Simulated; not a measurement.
Method: DFT PBE, scalar-relativistic, plane waves, PAW.

Structure of ScAg:

```yaml
crystal:
  lattice:
    - [3.43706, 0.00000, 0.00000]
    - [0.00000, 3.43706, 0.00000]
    - [0.00000, 0.00000, 3.43706]
  atoms:
    - { symbol: Sc, position: [0.50000, 0.50000, 0.50000] }
    - { symbol: Ag, position: [0.00000, 0.00000, 0.00000] }
```

Plane waves to 420 eV, a k mesh through Γ of 12×12×12 on the computed 2-atom cell and Gaussian smearing (0.10 eV); no spin polarisation.

Levels along Γ–X–M–Γ–R–X | R–M, in eV from the Fermi level, sorted by energy at each point. Points in fractions of the primitive reciprocal vectors: Γ (0.000 0.000 0.000), X (0.000 0.500 0.000), M (0.500 0.500 0.000), R (0.500 0.500 0.500).
```tsv
point	k (1/Å, with 2π)	band 12	band 13	band 14	band 15	band 16	band 17	band 18
Γ	0.000	-4.65	-4.65	-4.65	0.51	0.51	2.57	2.57
-	0.131	-4.66	-4.66	-4.64	0.49	0.51	2.45	2.45
-	0.261	-4.69	-4.69	-4.62	0.44	0.47	2.16	2.16
-	0.392	-4.73	-4.73	-4.60	0.30	0.35	1.82	1.82
-	0.522	-4.78	-4.78	-4.58	-0.15	0.26	1.51	1.51
-	0.653	-4.82	-4.55	-4.48	-0.90	0.17	1.27	1.27
-	0.783	-4.85	-4.54	-3.76	-1.79	0.10	1.12	1.12
X	0.914	-4.86	-4.53	-3.17	-2.45	0.08	1.07	1.07
-	1.045	-4.87	-4.56	-3.03	-2.45	0.14	1.06	1.12
-	1.175	-4.89	-4.64	-2.67	-2.44	0.30	1.03	1.28
-	1.306	-4.87	-4.75	-2.41	-2.17	0.53	0.94	1.51
-	1.436	-4.86	-4.60	-2.32	-1.56	0.76	0.77	1.76
-	1.567	-4.96	-4.35	-2.14	-0.91	0.48	0.93	1.98
-	1.698	-5.02	-4.19	-1.90	-0.31	0.16	0.92	2.14
M	1.828	-5.04	-4.14	-1.78	0.00	0.00	0.84	2.20
-	2.013	-5.00	-4.24	-2.09	-0.26	0.07	0.98	2.09
-	2.197	-4.89	-4.51	-2.98	-0.31	0.21	1.00	1.86
-	2.382	-4.83	-4.76	-4.02	-0.04	0.34	0.93	1.68
-	2.567	-4.80	-4.67	-4.67	0.28	0.43	1.13	1.69
-	2.751	-4.72	-4.72	-4.63	0.42	0.48	1.73	1.96
-	2.936	-4.67	-4.67	-4.64	0.48	0.50	2.33	2.35
Γ	3.121	-4.65	-4.65	-4.65	0.51	0.51	2.57	2.57
-	3.347	-4.68	-4.68	-4.64	0.49	0.49	2.16	2.42
-	3.573	-4.77	-4.77	-4.63	0.47	0.47	1.50	2.04
-	3.799	-4.90	-4.90	-4.43	0.46	0.46	1.30	1.64
-	4.025	-4.78	-4.78	-3.48	0.13	0.13	1.69	1.69
-	4.252	-4.48	-4.48	-2.41	-0.46	-0.46	2.21	2.21
-	4.478	-4.23	-4.23	-1.55	-0.98	-0.98	2.81	2.81
R	4.704	-4.12	-4.12	-1.20	-1.20	-1.20	3.09	3.09
-	4.888	-4.23	-4.16	-1.39	-1.12	-1.02	2.82	2.98
-	5.073	-4.48	-4.29	-1.80	-1.00	-0.59	2.24	2.61
-	5.258	-4.75	-4.52	-2.15	-1.11	-0.07	1.60	2.21
-	5.442	-4.92	-4.80	-2.35	-1.61	0.42	1.01	2.14
-	5.627	-4.98	-4.74	-2.43	-2.31	0.52	0.78	1.71
-	5.812	-4.89	-4.59	-2.91	-2.45	0.20	1.00	1.24
X	5.997	-4.86	-4.53	-3.17	-2.45	0.08	1.07	1.07
R	5.997	-4.12	-4.12	-1.20	-1.20	-1.20	3.09	3.09
-	6.127	-4.20	-4.12	-1.25	-1.16	-1.16	2.90	3.08
-	6.258	-4.40	-4.12	-1.38	-1.04	-1.04	2.45	3.08
-	6.388	-4.68	-4.13	-1.51	-0.85	-0.85	1.94	3.06
-	6.519	-4.97	-4.13	-1.63	-0.61	-0.61	1.48	3.05
-	6.649	-5.10	-4.14	-1.71	-0.34	-0.34	1.13	2.79
-	6.780	-5.06	-4.14	-1.76	-0.10	-0.10	0.91	2.36
M	6.910	-5.04	-4.14	-1.78	0.00	0.00	0.84	2.20
```

Cost: 1 run of about 0.27 core-minutes, on Arm Neoverse V1 (shared hosts).